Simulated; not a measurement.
# LaMg: energy and pressure over a range of volumes, part 2 of 2

How stiff is LaMg, and at what volume does the pressure vanish? The cell is scaled evenly, atoms carried along, and solved with LAPW, PAW and all-electron datasets made for the crystal.

DFT PBE; a database cell (COD). «Crystal datasets» are all-electron PAW datasets made for this crystal. Earlier steps stand in the parts before.

## 7. Volume × 1.025, LAPW

input.yaml reads:

```yaml
crystal:
  lattice:
    - [3.9977700811, 0.0, 0.0]
    - [0.0, 3.9977700811, 0.0]
    - [0.0, 0.0, 3.9977700811]
  atoms:
    - { symbol: La, position: [0.5, 0.5, 0.5] }
    - { symbol: Mg, position: [0.0, 0.0, 0.0] }
kpoints:
  mp_grid: { grid: [8, 8, 8] }
scf:
  occupations: { method: fermi_dirac, width: 0.03 }
hamiltonian:
  xc: pbe
  pseudopotentials: { kind: all_electron, lapw: { basis_error: 0.0005 } }
output:
  forces: true
  stress: true
  eigenvalues: true
```

Standard output (excerpt; [...] marks lines left out):

```text
LAPW: plane waves up to 5.761 Å⁻¹, error target 5.0e-4 eV per atom; small_component_spin mean_spin; Mg in spheres of 1.555 Å, 10 of its electrons in bands, Dirac shells []; La in spheres of 1.908 Å, 27 of its electrons in bands, Dirac shells []
[...]
Pseudopotentials: kind: all_electron
Pseudopotential: La, LAPW, valence charge 27, Koelling and Harmon's equation, gaussian nucleus
Pseudopotential: Mg, LAPW, valence charge 10, Koelling and Harmon's equation, gaussian nucleus
Functional definition: PBE
[...]
Crystal: 2 atoms, lattice volume = 63.893 Å³
Basis set: ecut = 126.45706447499913 eV, 203 PW (Γ), exchange–correlation at level 2
Bands: 23, of which v1, the nominal top of the filled ones, is band 19 counted from 1 (18 counted from 0)
Symmetry: 48 space group operations
Space group: Pm-3m (ITA 221), of the structure as read, at distance tolerance 4.0e-5 Å
k-points: 35 of 512
[...]
SCF iter   1: F=—  HF=-236559.866139 eV  |F-HF|=—  |Δ(HF+E_count)|=         —  Δρ=8.45e-3  dr2=9.19e-2  ethr=2.48e-4  ⟨swp⟩=2.8  Hψ=5313  notcnv=0
[...]
SCF iter   9: F=-236559.812272 eV  HF=-236559.812272 eV  |F-HF|=4.19e-8  |Δ(HF+E_count)|=   5.38e-9  Δρ=6.33e-6  dr2=6.40e-8  ethr=4.78e-10  ⟨swp⟩=3.0  Hψ=2693  notcnv=0
[...]
SCF converged after 9 iterations
Free energy (F): -236559.812272 eV
[...]
E sigma→0 (E₀):  -236559.807259 eV
Entropy (-TS):   -0.010025 eV (-5.012 meV/atom)
Fermi energy:    9.875847 eV
[...]
--- Forces (eV/Å), atoms counted from 1 ---
  atom   1  La     0.00000000    -0.00000000     0.00000000
  atom   2  Mg    -0.00000000     0.00000000     0.00000000
[...]
--- Stress (GPa, compression-positive) ---
       -0.719031      -0.000000      -0.000000
       -0.000000      -0.719031       0.000000
       -0.000000       0.000000      -0.719031
  P = ⅓ Tr σ = -0.7190 GPa (-7.190 kbar)
--- Band table (eV; the first three rows and the last of 35) ---
[... band rows left out ...]
[...]
```

It took 6.2 s on 1 thread, shared host.

Result: pressure -0.72 GPa; no gap.

## 8. Volume × 1.025, PAW

Changes to input.yaml since step 7:

```diff
@@ -14,3 +14,3 @@
   xc: pbe
-  pseudopotentials: { kind: all_electron, lapw: { basis_error: 0.0005 } }
+  pseudopotentials: { kind: paw }
 output:
@@ -19 +19,2 @@
   eigenvalues: true
+  efg: { contact_densities: true }
```

Standard output (excerpt; [...] marks lines left out):

```text
La: output.efg is read without spin–orbit coupling, which moves field gradients at and beside such atoms by some per cent and up to a factor of two; PAW files take it under magnetization.noncollinear and magnetization.spin_orbit
[...]
Pseudopotentials: kind: paw
Pseudopotential: La, paw, valence charge 11, recommended cutoff 420 eV (normal)
Pseudopotential: Mg, paw, valence charge 10, recommended cutoff 420 eV (normal)
Functional definition: PBE
[...]
Crystal: 2 atoms, lattice volume = 63.893 Å³
Basis set: ecut = 420 eV, 1237 PW (Γ), exchange–correlation on 54×54×54 points (8 copies of the dense FFT grid, shifted against one another)
Bands: 15, of which v1, the nominal top of the filled ones, is band 11 counted from 1 (10 counted from 0)
Symmetry: 48 space group operations
Space group: Pm-3m (ITA 221), of the structure as read, at distance tolerance 4.0e-5 Å
k-points: 35 of 512
[...]
--- Forces (eV/Å), atoms counted from 1 ---
  atom   1  La     0.00000000    -0.00000000    -0.00000000
  atom   2  Mg     0.00000000    -0.00000000     0.00000000
[...]
--- Stress (GPa, compression-positive) ---
       -0.725586      -0.000000       0.000000
        0.000000      -0.725586       0.000000
        0.000000       0.000000      -0.725586
  P = ⅓ Tr σ = -0.7256 GPa (-7.256 kbar)
--- PAW observables at the nuclei: V_zz in 10²¹ V/m², potentials from the cell's mean, atoms counted from 1 ---
  atom   1  La V_zz =    -0.000000   η = 0.0000   by run symmetry: forbidden
            electrostatic potential = -9871.478190 V   contact ρ = 2247100.395757 e/Å³
  atom   2  Mg V_zz =    -0.000000   η = 0.0000   by run symmetry: forbidden
            electrostatic potential = -1103.598984 V   contact ρ = 7802.637582 e/Å³
--- Band table (eV; the first three rows and the last of 35) ---
  k-point 0: bands = ["-67.3531", "-34.1083", "-34.1083", "-34.1083", "-24.7681", "-8.2473", "-8.2473", "-8.2473", "3.4527", "7.6865", "7.6865", "9.7221", "9.7221", "9.7221", "9.7898"]
[...]
```

Wall time 3.5 s (1 thread, shared host).

This run gives: pressure -0.73 GPa; no gap.

## 9. Volume × 1.05, LAPW

input.yaml reads:

```yaml
crystal:
  lattice:
    - [4.0300115548, 0.0, 0.0]
    - [0.0, 4.0300115548, 0.0]
    - [0.0, 0.0, 4.0300115548]
  atoms:
    - { symbol: La, position: [0.5, 0.5, 0.5] }
    - { symbol: Mg, position: [0.0, 0.0, 0.0] }
kpoints:
  mp_grid: { grid: [8, 8, 8] }
scf:
  occupations: { method: fermi_dirac, width: 0.03 }
hamiltonian:
  xc: pbe
  pseudopotentials: { kind: all_electron, lapw: { basis_error: 0.0005 } }
output:
  forces: true
  stress: true
  eigenvalues: true
```

Standard output (excerpt; [...] marks lines left out):

```text
LAPW: plane waves up to 5.708 Å⁻¹, error target 5.0e-4 eV per atom; small_component_spin mean_spin; Mg in spheres of 1.564 Å, 10 of its electrons in bands, Dirac shells []; La in spheres of 1.926 Å, 27 of its electrons in bands, Dirac shells []
[...]
Pseudopotentials: kind: all_electron
Pseudopotential: La, LAPW, valence charge 27, Koelling and Harmon's equation, gaussian nucleus
Pseudopotential: Mg, LAPW, valence charge 10, Koelling and Harmon's equation, gaussian nucleus
Functional definition: PBE
[...]
Crystal: 2 atoms, lattice volume = 65.451 Å³
Basis set: ecut = 124.12784227443184 eV, 203 PW (Γ), exchange–correlation at level 2
Bands: 23, of which v1, the nominal top of the filled ones, is band 19 counted from 1 (18 counted from 0)
Symmetry: 48 space group operations
Space group: Pm-3m (ITA 221), of the structure as read, at distance tolerance 4.0e-5 Å
k-points: 35 of 512
[...]
SCF iter   1: F=—  HF=-236559.854057 eV  |F-HF|=—  |Δ(HF+E_count)|=         —  Δρ=8.27e-3  dr2=9.08e-2  ethr=2.45e-4  ⟨swp⟩=2.8  Hψ=5307  notcnv=0
[...]
SCF iter   9: F=-236559.801697 eV  HF=-236559.801697 eV  |F-HF|=3.87e-8  |Δ(HF+E_count)|=   4.63e-9  Δρ=5.97e-6  dr2=6.03e-8  ethr=4.51e-10  ⟨swp⟩=3.0  Hψ=2696  notcnv=0
[...]
SCF converged after 9 iterations
Free energy (F): -236559.801697 eV
[...]
E sigma→0 (E₀):  -236559.796444 eV
Entropy (-TS):   -0.010506 eV (-5.253 meV/atom)
Fermi energy:    9.592467 eV
[...]
--- Forces (eV/Å), atoms counted from 1 ---
  atom   1  La     0.00000000    -0.00000000    -0.00000000
  atom   2  Mg    -0.00000000     0.00000000     0.00000000
[...]
--- Stress (GPa, compression-positive) ---
       -1.440943      -0.000000       0.000000
       -0.000000      -1.440943       0.000000
        0.000000       0.000000      -1.440943
  P = ⅓ Tr σ = -1.4409 GPa (-14.409 kbar)
--- Band table (eV; the first three rows and the last of 35) ---
[... band rows left out ...]
[...]
```

Wall time 6.4 s (1 thread, shared host).

This run gives: pressure -1.44 GPa; no gap.

## 10. Volume × 1.05, PAW

Changes to input.yaml since step 9:

```diff
@@ -14,3 +14,3 @@
   xc: pbe
-  pseudopotentials: { kind: all_electron, lapw: { basis_error: 0.0005 } }
+  pseudopotentials: { kind: paw }
 output:
@@ -19 +19,2 @@
   eigenvalues: true
+  efg: { contact_densities: true }
```

Standard output (excerpt; [...] marks lines left out):

```text
La: output.efg is read without spin–orbit coupling, which moves field gradients at and beside such atoms by some per cent and up to a factor of two; PAW files take it under magnetization.noncollinear and magnetization.spin_orbit
[...]
Pseudopotentials: kind: paw
Pseudopotential: La, paw, valence charge 11, recommended cutoff 420 eV (normal)
Pseudopotential: Mg, paw, valence charge 10, recommended cutoff 420 eV (normal)
Functional definition: PBE
[...]
Crystal: 2 atoms, lattice volume = 65.451 Å³
Basis set: ecut = 420 eV, 1309 PW (Γ), exchange–correlation on 54×54×54 points (8 copies of the dense FFT grid, shifted against one another)
Bands: 15, of which v1, the nominal top of the filled ones, is band 11 counted from 1 (10 counted from 0)
Symmetry: 48 space group operations
Space group: Pm-3m (ITA 221), of the structure as read, at distance tolerance 4.0e-5 Å
k-points: 35 of 512
[...]
--- Forces (eV/Å), atoms counted from 1 ---
  atom   1  La     0.00000000     0.00000000    -0.00000000
  atom   2  Mg     0.00000000     0.00000000     0.00000000
[...]
--- Stress (GPa, compression-positive) ---
       -1.446544       0.000000       0.000000
        0.000000      -1.446544       0.000000
        0.000000       0.000000      -1.446544
  P = ⅓ Tr σ = -1.4465 GPa (-14.465 kbar)
--- PAW observables at the nuclei: V_zz in 10²¹ V/m², potentials from the cell's mean, atoms counted from 1 ---
  atom   1  La V_zz =    -0.000000   η = 0.0000   by run symmetry: forbidden
            electrostatic potential = -9871.117757 V   contact ρ = 2247099.381386 e/Å³
  atom   2  Mg V_zz =    +0.000000   η = 0.0000   by run symmetry: forbidden
            electrostatic potential = -1103.263899 V   contact ρ = 7802.543013 e/Å³
--- Band table (eV; the first three rows and the last of 35) ---
  k-point 0: bands = ["-67.6328", "-34.3880", "-34.3880", "-34.3880", "-25.0685", "-8.5533", "-8.5533", "-8.5533", "3.2510", "7.4758", "7.4758", "9.4211", "9.4211", "9.4211", "9.4866"]
[...]
```

Wall time 3.5 s (1 thread, shared host).

This run gives: pressure -1.45 GPa; no gap.

## 11. Volume × 1.05, crystal datasets

Changes to input.yaml since step 10:

```diff
@@ -14,3 +14,3 @@
   xc: pbe
-  pseudopotentials: { kind: paw }
+  pseudopotentials: { kind: all_electron, datasets: crystal }
 output:
```

Standard output (excerpt; [...] marks lines left out):

```text
[...]
band count auto-derived: 19 (N_el = 13.0; filled up to band 7; 11 by the electrons, moments and atoms)
La: output.efg is read without spin–orbit coupling, which moves field gradients at and beside such atoms by some per cent and up to a factor of two; PAW files take it under magnetization.noncollinear and magnetization.spin_orbit
[...]
Pseudopotentials: kind: all_electron
Pseudopotential: La, paw, valence charge 11, recommended cutoff 240 eV (normal), Koelling and Harmon's equation, gaussian nucleus
Pseudopotential: Mg, paw, valence charge 2, recommended cutoff 240 eV (normal), Koelling and Harmon's equation, gaussian nucleus
Functional definition: PBE
[...]
Crystal: 2 atoms, lattice volume = 65.451 Å³
Basis set: ecut = 240 eV, 515 PW (Γ), exchange–correlation on 48×48×48 points (8 copies of the dense FFT grid, shifted against one another)
[...]
  atom   1  La     0.00000000     0.00000000     0.00000000
  atom   2  Mg    -0.00000000     0.00000000    -0.00000000
[...]
--- Stress (GPa, compression-positive) ---
       -1.442070       0.000000       0.000000
        0.000000      -1.442070       0.000000
        0.000000       0.000000      -1.442070
  P = ⅓ Tr σ = -1.4421 GPa (-14.421 kbar)
--- PAW observables at the nuclei: V_zz in 10²¹ V/m², potentials from the cell's mean, atoms counted from 1 ---
  atom   1  La V_zz =    -0.000000   η = 0.0000   by run symmetry: forbidden
            electrostatic potential = -9871.355228 V   contact ρ = 2246671.961668 e/Å³
  atom   2  Mg V_zz =    +0.000000   η = 0.0000   by run symmetry: forbidden
            electrostatic potential = -1103.236244 V   contact ρ = 7806.921742 e/Å³
--- Band table (eV; the first three rows and the last of 35) ---
  k-point 0: bands = ["-23.4456", "-6.9332", "-6.9332", "-6.9332", "4.8698", "9.0939", "9.0939", "11.0678", "11.0678", "11.0678", "11.1360", "11.1360", "11.1360", "11.2949", "13.0924", "13.0924", "13.0924"]
[...]
```

It took 5.9 s on 1 thread, shared host.

Read from it: pressure -1.44 GPa; no gap.

## 12. All volumes together

The rows at scale 1 come from earlier runs of the unscaled cell with the same settings.

| method | volume (Å³/atom) | F above the lowest (meV/atom) | pressure (GPa) |
| --- | --- | --- | --- |
| LAPW | 29.609 | 9.8 | 2.00 |
| LAPW | 30.388 | 2.6 | 0.99 |
| LAPW | 31.167 | 0.0 | 0.09 |
| LAPW | 31.947 | 1.6 | -0.72 |
| LAPW | 32.726 | 6.9 | -1.44 |
| PAW | 29.609 | 9.7 | 1.99 |
| PAW | 30.388 | 2.5 | 0.98 |
| PAW | 31.167 | 0.0 | 0.08 |
| PAW | 31.947 | 1.6 | -0.73 |
| PAW | 32.726 | 6.9 | -1.45 |
| crystal datasets | 29.609 | – | 2.00 |
| crystal datasets | 31.167 | – | 0.09 |
| crystal datasets | 32.726 | – | -1.44 |

## 13. Outcome

What follows sums up all 2 parts.

| quantity | value |
| --- | --- |
| equilibrium volume (LAPW) | 31.249 Å³/atom |
| bulk modulus (LAPW) | 34 GPa |
| its pressure derivative (LAPW) | 3.5 |
| equilibrium volume (PAW) | 31.242 Å³/atom |
| bulk modulus (PAW) | 34 GPa |
| its pressure derivative (PAW) | 3.5 |

What this shows: By LAPW, the pressure vanishes at 31.25 Å³/atom (+0.3 % from the starting cell) and the bulk modulus there is 34 GPa (Birch-Murnaghan, third order). PAW's volume lies -0.02 % and its modulus less than 0.1 % from LAPW's. No thermal or zero-point expansion is included. Spin-orbit coupling is left out, though the cell holds La; in elements this heavy it can shift bands and gaps by tenths of an eV.
